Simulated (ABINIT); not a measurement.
Write the native input for ABINIT 10.8.3 (patched build) that does the following.

```
Task                                            : equation of state
Functional                                      : HCTH407
Potentials or basis                             : JTH PAW PBE v2.0
Cutoff                                          : 408 eV
k mesh                                          : 8 × 8 × 8
Occupations                                     : fermi-dirac, width 0.05 eV
Spin                                            : no spin polarisation
Fine-grid cutoff                                : 816.342 eV
Exchange and correlation inside the PAW spheres : full angular mesh (pawxcdev 0, this build's default; the released program takes 1)
```

The system is SnAs.

```xyz
2
Lattice="0.0000 2.8405 2.8405 2.8405 0.0000 2.8405 2.8405 2.8405 0.0000" Properties=species:S:1:pos:R:3 pbc="T T T"
Sn    0.0000    0.0000    0.0000
As    2.8405    2.8405    2.8405
```

These files were run (other wordings do the same):

run.abi

```
# Datasets: one volume each
ndtset 7
getwfk -1
scalecart1 3*0.9795861087
scalecart2 3*0.9864848297
scalecart3 3*0.9932883884
scalecart4 3*1.0000000000
scalecart5 3*1.0066227096
scalecart6 3*1.0131594038
scalecart7 3*1.0196128224

# Pseudopotentials
pp_dirpath "./"
pseudos "Sn.GGA_PBE-JTH.xml, As.GGA_PBE-JTH.xml"

# Structure
acell 7.5911689717 7.5911689717 7.5911689717
rprim
     0.0000000000     0.7071067812     0.7071067812
     0.7071067812     0.0000000000     0.7071067812
     0.7071067812     0.7071067812     0.0000000000
ntypat 2
znucl 50 33
natom 2
typat 1 2
xred
     0.0000000000     0.0000000000     0.0000000000
     0.5000000000     0.5000000000     0.5000000000

# Plane-wave basis
ecut 15.0
pawecutdg 30.0

# k points
kptopt 1
ngkpt 8 8 8
nshiftk 1
shiftk 0.0 0.0 0.0

# Exchange and correlation
ixc 27

# Bands and occupations
nband 19
occopt 3
tsmear 0.05 eV

# SCF cycle
nstep 100
tolvrs 1.0e-9

# Output
iomode 3
prtwf 1
prtden 0
prteig 0
prtebands 0
enunit 1
```

Potentials or basis: JTH PAW PBE v2.0.

Launch:

```console
$ abinit run.abi > log 2>&1
```

Results of the run:

```
Equilibrium volume : 25.14 Å³/atom (rough: see the caveat)
Bulk modulus       : 54 GPa (rough)
```

Caveat: the cutoff is too short for stress, so the log's stress isn't used; pressures at fixed basis lie under the slope of the energies; the minimum lies near or beyond the end of the volumes run; the PAW data sets were made with another functional, which shifts forces and pressure a little.

Run time: 2.6 min on 1 thread of Arm Neoverse V1, with other jobs on the host, peak memory 0.14 GiB.
